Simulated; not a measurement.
K$_{2}$PdC$_{2}$: what symmetry allows forces and stress to be

```
CELL_PARAMETERS angstrom
5.39185 0.00000 0.00000
-2.69593 4.66948 0.00000
0.00000 0.00000 5.22380
ATOMIC_POSITIONS crystal
K 0.66667 0.33333 0.76058
K 0.33333 0.66667 0.23942
Pd 0.00000 0.00000 0.00000
C 0.00000 0.00000 0.60011
C 0.00000 0.00000 0.39989
```

Method: DFT PBEsol, scalar-relativistic, plane waves, PAW.

Settings: cutoff 420 eV, Γ-centred mesh 6×6×6 on the computed 5-atom cell, Gaussian smearing of 0.02 eV; no spin polarisation.

This distorted cell has space group P-3m1, with 12 operations.

Problem. Without a calculation: in which directions can each atom feel a force?

Solution. A force must be left unchanged by every operation that keeps its atom in place, so it lies in the space that those operations leave fixed. Atoms that the group maps onto each other feel forces of one size.
```csv
atom,site symmetry,operations at the site,equivalent to atom,allowed force (Cartesian)
K1,3m.,6,1,"along (0.00, 0.00, 1.00)"
K2,3m.,6,1,"along (0.00, 0.00, 1.00)"
Pd3,-3m.,12,3,none
C4,3m.,6,4,"along (0.00, 0.00, 1.00)"
C5,3m.,6,4,"along (0.00, 0.00, 1.00)"
```

That leaves 2 independent force components of 15. A relaxation in this cell that keeps the symmetry moves the atoms in these directions alone.

Problem. And the stress tensor?

Solution. It must be invariant under the point group, which leaves 2 independent components: yz, xz, xy vanish; xx = yy.

Problem. Do the computed values obey this?

Solution. Yes. Forces (eV/Å):
```
K1    0.000   0.000  -0.183
K2    0.000   0.000   0.183
Pd3   0.000   0.000   0.000
C4    0.000   0.000  32.499
C5    0.000   0.000 -32.499
```

Stress (GPa, compression positive, xx yy zz yz xz xy): -2.86 -2.86 35.19 0.00 0.00 0.00. The program imposes the same operations on density, forces and stress, so this confirms the analysis and is no independent test of the calculation.

Some atoms are far too close here, so the PAW spheres overlap strongly and the numbers are rough.

Cost: the PBEsol single point behind this (5 atoms in its input) took 6.4 s (wall time) on one thread (processor not recorded). The program was a development build.
